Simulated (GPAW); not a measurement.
Write an ASE script for GPAW 26.7.0 that does the following.

| Property | Result |
| --- | --- |
| Task | relaxation of cell and atoms |
| Functional | PBEsol |
| Dispersion | D3 |
| Potentials or basis | PAW data sets generated in the run's folder for this functional |
| Cutoff | 600 eV |
| Basis | pw |
| k mesh | 8 × 8 × 5 |
| Occupations | fermi-dirac, width 0.05 eV |
| Spin | no spin polarisation |
| Target pressure | 1 GPa |
| Maxiter | 150 |
| Optimizer | FIRE |
| Fmax | 0.02 eV/Å |
| Max steps | 40 |
| Target pressure | 1 GPa |

The system is Ru.

```
Ru
1.0
     2.70580    0.00000    0.00000
    -1.35290    2.34329    0.00000
     0.00000    0.00000    4.28190
Ru
2
Direct
  0.66667 0.33333 0.75000
  0.33333 0.66667 0.25000
```

The input as run:

run.py

```python
from ase.calculators.mixing import SumCalculator
from ase.filters import FrechetCellFilter
from ase.io import write
from ase.optimize import FIRE
from ase.spacegroup import crystal
from ase.units import GPa
from dftd3.ase import DFTD3
from gpaw import GPAW, PW, setup_paths

setup_paths.insert(0, '.')

# Ru 2c
atoms = crystal(['Ru'],
                basis=[[0.6666666667, 0.3333333333, 0.75]],
                spacegroup=194, setting=1,  # P6_3/mmc
                cellpar=[2.7058, 2.7058, 4.2819, 90.0, 90.0, 120.0],
                primitive_cell=True)

calc = GPAW(mode=PW(600),
            xc='PBEsol',
            kpts={'size': (8, 8, 5), 'gamma': True},
            occupations={'name': 'fermi-dirac', 'width': 0.05},
            nbands=29,
            convergence={'density': 1e-05, 'energy': 1e-05},
            maxiter=150,
            txt='gpaw.txt')
atoms.calc = SumCalculator([calc, DFTD3(method='pbesol', damping='d3zero')])
opt = FIRE(FrechetCellFilter(atoms, scalar_pressure=1 * GPa), trajectory='relax.traj', logfile='-')
done = opt.run(fmax=0.02, steps=40)
calc.write('gs.gpw')
write('result.traj', atoms)
print('Converged:', done)
print('Cell:', atoms.cell.cellpar().round(4))
print('Volume:', round(atoms.get_volume(), 4))
print(atoms.get_scaled_positions().round(5))
```

Potentials or basis: PAW data sets generated in the run's folder for this functional, pw.

The run is started by

```sh
$ gpaw-setup -f PBEsol Ru
$ OMP_NUM_THREADS=1 python run.py
```

Results of the run:

* Relaxed volume: 12.97 Å³/atom
* Relaxed cell: a = 2.666 Å, b = 2.666 Å, c = 4.216 Å, α = 90.00°, β = 90.00°, γ = 120.00°
* Space group after relaxing (to 0.05 Å): P6_3/mmc (No. 194)
* Energy change on relaxing (the enthalpy is what falls): -23.9 meV/atom
* Ionic steps: 7
* Pressure after relaxing: 1.1 GPa
* Band gap on the k mesh: none (metal or under the smearing width)
* Dispersion energy per atom: -0.464 eV

Caveat: the real-space grid changes only in steps as the cell moves; pairwise dispersion overbinds metals, which lowers pressure and volume.

Run time: 87 s on 1 thread of Arm Neoverse V1, on a shared host, peak memory 0.2 GiB.
